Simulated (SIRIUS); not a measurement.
## SnSb in SIRIUS: convergence with k mesh

Input of the first run (k mesh 2 × 2 × 2); the others differ in this setting and in those tied to it:

File sirius.json:

```json
{
  "control": {
    "processing_unit": "cpu",
    "verbosity": 2,
    "num_bands_to_print": 23,
    "print_forces": true,
    "print_stress": true
  },
  "parameters": {
    "electronic_structure_method": "pseudopotential",
    "xc_functionals": ["XC_GGA_X_PBE_SOL", "XC_GGA_C_PBE_SOL"],
    "gk_cutoff": 6.4,
    "pw_cutoff": 20.0,
    "ngridk": [2, 2, 2],
    "shiftk": [0, 0, 0],
    "smearing": "gaussian",
    "smearing_width": 0.0018374661,
    "num_bands": 23,
    "num_mag_dims": 0,
    "num_dft_iter": 100,
    "energy_tol": 1e-08,
    "density_tol": 1e-06
  },
  "iterative_solver": {
    "type": "davidson",
    "min_tolerance": 1e-10
  },
  "mixer": {
    "type": "anderson",
    "beta": 0.7,
    "max_history": 8
  },
  "settings": {
    "tol_ne": 1e-10
  },
  "unit_cell": {
    "lattice_vectors": [
      [0.0, 5.792010571978, 5.792010571978],
      [5.792010571978, 0.0, 5.792010571978],
      [5.792010571978, 5.792010571978, 0.0]
    ],
    "atom_coordinate_units": "lattice",
    "atom_types": ["Sb", "Sn"],
    "atom_files": {
      "Sn": "Sn.json",
      "Sb": "Sb.json"
    },
    "atoms": {
      "Sb": [
        [0.5, 0.5, 0.5]
      ],
      "Sn": [
        [0.0, 0.0, 0.0]
      ]
    }
  }
}
```

Potentials or basis: GBRV 1.5 PBEsol (ultrasoft).

Launch:

```sh
$ upf_to_json sn_pbesol_v1.4.uspp.F.UPF
$ upf_to_json sb_pbesol_v1.4.uspp.F.UPF
$ OMP_NUM_THREADS=1 sirius.scf --input=sirius.json --output=out.json --task=0
```

Measurements of this composition are mostly on another form, of space group No. 166.

Hardware: 1 thread of Arm Neoverse V1, with other jobs on the host.

```tsv
k mesh	energy less the tightest run, at zero smearing (meV/atom)	pressure (GPa)	SCF cycles	CPU time (s)	peak memory (GiB)
2 × 2 × 2	1166.90	6.36	23	18	0.4
3 × 3 × 3	83.11	-0.37	21	19	0.4
4 × 4 × 4	4.22	-1.92	22	25	0.42
6 × 6 × 6	-0.14	-1.47	22	36	0.44
7 × 7 × 7	15.93	-1.34	20	39	0.46
8 × 8 × 8	1.31	-1.42	21	54	0.49
10 × 10 × 10	5.92	-1.25	21	79	0.55
12 × 12 × 12	0.00	-1.41	22	120	0.63
```

Not settled before the last step: the energy (to 1 meV/atom), the pressure (to 0.1 GPa). Meshes of other sizes hit other points, so gaps and Fermi surfaces needn't settle smoothly. The tightest run that finished is the yardstick and may itself not be fully converged.

The run has no spin-orbit coupling, so splittings on Sb are missing.
